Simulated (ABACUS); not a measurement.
# CoO (Fm-3m) in ABACUS: equation of state, part 2 of 2

ABACUS 3.10.1. The steps go on from the part before.

## 7. Equation of state, PBEsol, collinear spin, ferromagnetic start, 10.07 Å³/atom (volume scaled by 1.04)

INPUT

```
INPUT_PARAMETERS
suffix              CoO
calculation         scf
basis_type          pw
pseudo_dir          ./
symmetry            1
dft_functional      pbesol
ecutwfc             97
pseudo_rcut         7
nspin               2
nbands              17
ks_solver           dav
smearing_method     fd
smearing_sigma      0.00367493
scf_thr             1e-08
scf_nmax            100
mixing_type         broyden
mixing_beta         0.4
cal_force           1
cal_stress          1
kpar                4
```

STRU

```
ATOMIC_SPECIES
Co 58.9332 Co.upf
O 15.9990 O.upf

LATTICE_CONSTANT
1.8897261246

LATTICE_VECTORS
0.0000000000 2.1595492692 2.1595492692
2.1595492692 0.0000000000 2.1595492692
2.1595492692 2.1595492692 0.0000000000

ATOMIC_POSITIONS
Direct

Co
0.0
1
0.0000000000 0.0000000000 0.0000000000 1 1 1 mag 2

O
0.0
1
0.5000000000 0.5000000000 0.5000000000 1 1 1 mag 0
```

KPT

```
K_POINTS
0
Gamma
11 11 11 0 0 0
```

The run is started by

```console
> OMP_NUM_THREADS=1 mpirun -np 4 abacus > log
```

The run converged. Its results:

```yaml
Free_energy: -4605.9793 eV
Pressure: -16.8 GPa
Band_gap_on_the_k_mesh: none (metal or under the smearing width)
Net_moment: 3.00 μB per cell
Absolute_moment: 3.02 μB per cell
```

Caveat: a cell with one magnetic atom can't hold antiferromagnetic order, which such compounds often take; semilocal functionals often make such compounds metallic where correlation or magnetic order opens a gap, which also shifts bond lengths.

## 8. Equation of state, PBEsol, collinear spin, ferromagnetic start, 10.27 Å³/atom (volume scaled by 1.06)

INPUT is that of step 7.

STRU: that of step 7 with these lines changed.

```diff
@@ -8,5 +8,5 @@
 LATTICE_VECTORS
-0.0000000000 2.1595492692 2.1595492692
-2.1595492692 0.0000000000 2.1595492692
-2.1595492692 2.1595492692 0.0000000000
+0.0000000000 2.1733047310 2.1733047310
+2.1733047310 0.0000000000 2.1733047310
+2.1733047310 2.1733047310 0.0000000000
```

KPT is that of step 7.

Potentials or basis: PseudoDojo NC SR 0.4.1 PBEsol standard, plane waves.

The run is started by

```console
> OMP_NUM_THREADS=1 mpirun -np 4 abacus > log
```

running log:

```text
ABACUS v3.10.1

               Atomic-orbital Based Ab-initio Computation at UStc

 ------------------------------------------------------------------------------------

 READING GENERAL INFORMATION
                           global_out_dir = OUT.CoO/
                           global_in_card = INPUT
                               pseudo_dir = ./
                              orbital_dir =
                                    DSIZE = 4
                                    GSIZE = 1

 READING UNITCELL INFORMATION
                                    ntype = 2
                  lattice constant (Bohr) = 1.88973
              lattice constant (Angstrom) = 1

 READING ATOM TYPE 1
                               atom label = Co
                      L=0, number of zeta = 1
                      L=1, number of zeta = 1
                      L=2, number of zeta = 1
             number of atom for this type = 1
               magnetization of element 1 = 2

 READING ATOM TYPE 2
                               atom label = O
                      L=0, number of zeta = 1
                      L=1, number of zeta = 1
                      L=2, number of zeta = 1
             number of atom for this type = 1
               magnetization of element 2 = 0

                        TOTAL ATOM NUMBER = 2
DIRECT COORDINATES
    atom                   x                   y                   z     mag                  vx                  vy                  vz
taud_Co1            0.0000000000        0.0000000000        0.0000000000  2.0000        0.0000000000        0.0000000000        0.0000000000
taud_O1            0.5000000000        0.5000000000        0.5000000000  0.0000        0.0000000000        0.0000000000        0.0000000000

                          Volume (Bohr^3) = 138.544
                             Volume (A^3) = 20.5301

 Lattice vectors: (Cartesian coordinate: in unit of a_0)
                   +0             +2.1733             +2.1733
              +2.1733                  +0             +2.1733
              +2.1733             +2.1733                  +0
 Reciprocal vectors: (Cartesian coordinate: in unit of 2 pi/a_0)
            -0.230064           +0.230064           +0.230064
            +0.230064           -0.230064           +0.230064
            +0.230064           +0.230064           -0.230064
 The esolver type has been set to : ksdft_pw

                PAO radial cut off (Bohr) = 7

 Read in pseudopotential file is Co.upf
                     pseudopotential type = NC
          exchange-correlation functional = PBESOL
                 nonlocal core correction = 1
                        valence electrons = 17
                                     lmax = 2
                           number of zeta = 4
                     number of projectors = 6
                           L of projector = 0
[... 5 lines left out ...]
                PAO radial cut off (Bohr) = 7

 Read in pseudopotential file is O.upf
                     pseudopotential type = NC
          exchange-correlation functional = PBESOL
                 nonlocal core correction = 1
                        valence electrons = 6
                                     lmax = 2
                           number of zeta = 2
                     number of projectors = 5
                           L of projector = 0
                           L of projector = 0
                           L of projector = 1
                           L of projector = 1
                           L of projector = 2
     initial pseudo atomic orbital number = 14
 The readin total magnetization is 2

 SETUP THE ELECTRONS NUMBER
            electron number of element Co = 17
      total electron number of element Co = 17
             electron number of element O = 6
       total electron number of element O = 6
            AUTOSET number of electrons:  = 23
                           occupied bands = 12
[... 119 lines left out ...]
                               nkstot now = 56
[... K-POINTS DIRECT COORDINATES: 56 rows ...]

           k-point number in this process = 14
       minimum distributed K point number = 14
[... stars of the k points ...]
                             nks(nspin=2) = 28
                          nkstot(nspin=2) = 112

[... K-POINTS CARTESIAN COORDINATES: 28 rows ...]

[... K-POINTS DIRECT COORDINATES: 28 rows ...]

 SETUP PLANE WAVES FOR WAVE FUNCTIONS
     energy cutoff for wavefunc (unit:Ry) = 97
              fft grid for wave functions = [ 40, 40, 40 ]
                    number of plane waves = 3119
                         number of sticks = 283

 PARALLEL PW FOR WAVE FUNCTIONS
     PROC   COLUMNS(POT)             PW
        1            283           3119
 --------------- sum -------------------
        1            283           3119

 SETUP NONLOCAL PSEUDOPOTENTIALS IN PLANE WAVE BASIS
 Co non-local projectors:
 projector 1 L=0
 projector 2 L=0
 projector 3 L=1
 projector 4 L=1
 projector 5 L=2
 projector 6 L=2
 O non-local projectors:
 projector 1 L=0
 projector 2 L=0
 projector 3 L=1
 projector 4 L=1
 projector 5 L=2
      TOTAL NUMBER OF NONLOCAL PROJECTORS = 31

 Init Non-Local PseudoPotential table :
 Init Non-Local-Pseudopotential done.

                                     npwx = 2238

 Make real space PAO into reciprocal space.
       max mesh points in Pseudopotential = 701
     dq(describe PAO in reciprocal space) = 0.01
                                    max q = 1186

 number of pseudo atomic orbitals for Co is 4
WARNING: norm of atomic wavefunction # 3 of atomic type Co is 0.999987, renormalized
WARNING: norm of atomic wavefunction # 4 of atomic type Co is 0.99734, renormalized

 number of pseudo atomic orbitals for O is 2
WARNING: norm of atomic wavefunction # 2 of atomic type O is 0.999978, renormalized

 -------------------------------------------
 SELF-CONSISTENT
 -------------------------------------------
                                 init_chg = atomic

 PW ALGORITHM --------------- ION=   1  ELEC=   1--------------------------------
 Notice: Threshold on eigenvalues was too large.
 hsover_error=0.23 > DRHO=0.214967
 Origin diag ethr = 0.01
 New diag ethr = 0.00093464
          total magnetism (Bohr mag/cell) = 2.76334
       absolute magnetism (Bohr mag/cell) = 2.76335
                        nelec for spin up = 12.8817
                      nelec for spin down = 10.1183

 Density error is 0.215183639449
                          Error Threshold = 0.000934639718211
----------------------------------------------------------
     Energy           Rydberg                 eV
----------------------------------------------------------
 E_KohnSham     -338.4755434722      -4605.1960248686
 E_Harris       -338.3215890624      -4603.1013676630
 E_Fermi        0.9110326635         12.3952352882
----------------------------------------------------------
[... 135 lines left out ...]
 Density error is 1.72946907917e-09
                          Error Threshold = 9.0848925035e-11
----------------------------------------------------------
     Energy           Rydberg                 eV
----------------------------------------------------------
 E_KohnSham     -338.5299036740      -4605.9356333569
 E_KS(sigma->0) -338.5286989137      -4605.9192417524
 E_Harris       -338.5298175765      -4605.9344619406
 E_band         -23.9315429475       -325.6053460170
 E_one_elec     -159.6838630725      -2172.6104164373
 E_Hartree      93.4215801295        1271.0658059245
 E_xc           -63.7911149198       -867.9226446822
 E_Ewald        -208.4740962906      -2836.4355949528
 E_entropy(-TS) -0.0024095206        -0.0327832091
 E_descf        0.0000000000         0.0000000000
 E_exx          0.0000000000         0.0000000000
 E_Fermi        0.9470296375         12.8849992455
----------------------------------------------------------

 charge density convergence is achieved
 final etot is -4605.9356334 eV
 EFERMI = 12.884999245 eV

 STATE ENERGY(eV) AND OCCUPATIONS    NSPIN == 2
SPIN UP :
 1/14 kpoint (Cartesian) = 0.0000 0.0000 0.0000 (2229 pws)
       1       -83.5893    0.000751315
       2       -47.0662    0.000751315
       3       -47.0662    0.000751315
       4       -47.0662    0.000751315
       5       -6.84524    0.000751315
       6        9.52570    0.000751315
[... 9 lines left out ...]
      16        30.2402        0.00000
[... 82 lines left out ...]
       4       -47.0702     0.00601052
       5       -5.75627     0.00601052
       6        5.14333     0.00601052
[... 9 lines left out ...]
      16        25.7516        0.00000
      17        25.7516        0.00000

[... levels at 22 further k points ...]

------------------------------------------------------------------------------------------
 TOTAL-FORCE (eV/Angstrom)
------------------------------------------------------------------------------------------
                       Co1         0.0000000000         0.0000000000         0.0000000000
                        O1         0.0000000000         0.0000000000         0.0000000000
------------------------------------------------------------------------------------------

----------------------------------------------------------------
 TOTAL-STRESS (KBAR)
----------------------------------------------------------------
      -192.8434762258        -0.0000000000         0.0000000000
        -0.0000000000      -192.8434762258         0.0000000000
        -0.0000000000         0.0000000000      -192.8434762258
----------------------------------------------------------------
 TOTAL-PRESSURE: -192.843476 KBAR

 --------------------------------------------
 !FINAL_ETOT_IS -4605.9356333569357957 eV
 --------------------------------------------
```

What came out:

| Item | Value |
| --- | --- |
| Free energy | -4605.9356 eV |
| Pressure | -19.3 GPa |
| Band gap on the k mesh | none (metal or under the smearing width) |
| Net moment | 3.00 μB per cell |
| Absolute moment | 3.02 μB per cell |

Caveat: a cell with one magnetic atom can't hold antiferromagnetic order, which such compounds often take; semilocal functionals often make such compounds metallic where correlation or magnetic order opens a gap, which also shifts bond lengths.

## 9. Equation of state, PBEsol, collinear spin, ferromagnetic start

Potentials or basis: PseudoDojo NC SR 0.4.1 PBEsol standard, plane waves.

No new run: the results of the series are fitted here.

What came out:

```
Equilibrium volume : 9.08 Å³/atom (rough: see the caveat)
Bulk modulus       : 187 GPa (rough)
```

Energy against volume, from the lowest point:
```tsv
volume (Å³/atom)	energy (meV/atom)
9.103	0.00
9.297	3.02
9.490	10.37
9.684	21.80
9.878	37.03
10.071	55.74
10.265	77.58
```

Caveat: the fit is doubtful: noisy points or a state that changes with volume; the minimum lies near or beyond the end of the volumes run.
